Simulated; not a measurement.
**Does relaxation matter for the field gradients of MgNb₂O₆?**

Start: an entry of the Crystallography Open Database (COD; perhaps a calculated or model structure), atoms as given.

Space group Pbcn (No. 60); a = 14.1875, b = 5.7001, c = 5.0331 Å.

| site | Wyckoff | site symmetry | x | y | z |
| --- | --- | --- | --- | --- | --- |
| Mg | 4c | .2. | 0.0000 | 0.1688 | 0.2500 |
| Nb | 8d | 1 | 0.1599 | 0.3181 | 0.7538 |
| O13 | 8d | 1 | 0.0955 | 0.3944 | 0.4321 |
| O21 | 8d | 1 | 0.0796 | 0.1163 | 0.9077 |
| O29 | 8d | 1 | 0.2560 | 0.1222 | 0.5833 |

One atom of each set is listed.

All values are calculated (DFT, PBE, plane waves and PAW, scalar-relativistic, 420 eV cutoff, Γ-centred 2×4×5 k-points, Fermi–Dirac smearing 0.02 eV), not measured.

The largest force at the start is 0.53 eV/Å. Relaxing the ions at fixed cell moves them by 0.025 Å at most (atom 31, O) and 0.021 Å rms.

| site | moved (Å) | first shell before | first shell after | V_zz before (10²¹ V/m²) | η before |
| --- | --- | --- | --- | --- | --- |
| Mg | 0.014 | 6 O at 2.08–2.13 Å | 6 O at 2.07–2.11 Å | 0.37 | 0.21 |
| Nb | 0.020 | 6 O at 1.79–2.27 Å | 6 O at 1.81–2.30 Å | 6.66 | 0.31 |
| O13 | 0.022 | 2 Nb at 1.91–2.08 Å, 1 Mg at 2.08 Å | 2 Nb at 1.92–2.09 Å, 1 Mg at 2.08 Å | -2.04 | 0.51 |
| O21 | 0.020 | 1 Nb at 1.79 Å, 2 Mg at 2.08–2.13 Å | 1 Nb at 1.81 Å, 2 Mg at 2.07–2.11 Å | 1.25 | 0.90 |
| O29 | 0.025 | 3 Nb at 1.96–2.27 Å | 3 Nb at 1.95–2.30 Å | -3.16 | 0.62 |

(1) How do the gradients change?

Answers

(1) 

```tsv
site	V_zz after	η after	change of V_zz
Mg	0.36	0.47	-0.01
Nb	7.44	0.34	+0.78
O13	-2.19	0.48	-0.15
O21	0.98	0.84	-0.27
O29	-3.21	0.59	-0.05
```

The largest change of V_zz is on Nb, from 6.66 to 7.44. In per cent, |V_zz| changes by +12 on Nb, -21 to +7 on O (all sites that start above 0.5). Where |V_zz| stays above 0.1, η moves most on Mg, from 0.21 to 0.47.

Without spin–orbit coupling (the program notes it for Nb) the gradients can shift by some per cent, and by up to a factor of two, as the program warns.
Before: At this cell the PBE pressure is 6 GPa, so with PBE the cell would grow if it were relaxed.
After: At this cell the principal stresses reach 5 GPa in size with PBE, which can matter for small gradients.

Of two timed runs behind this (inputs of 36 atoms), the shorter needed 3.1 min of wall time and the longer 8.5 min, on one thread of Arm Neoverse V1. Launch command: `dft run input.yaml --threads 1 --pin off --max-ram 3072MiB --backend cpu --events-out ev --progress --plain --runs-dir out`. The hosts were shared, and the program was a development build.
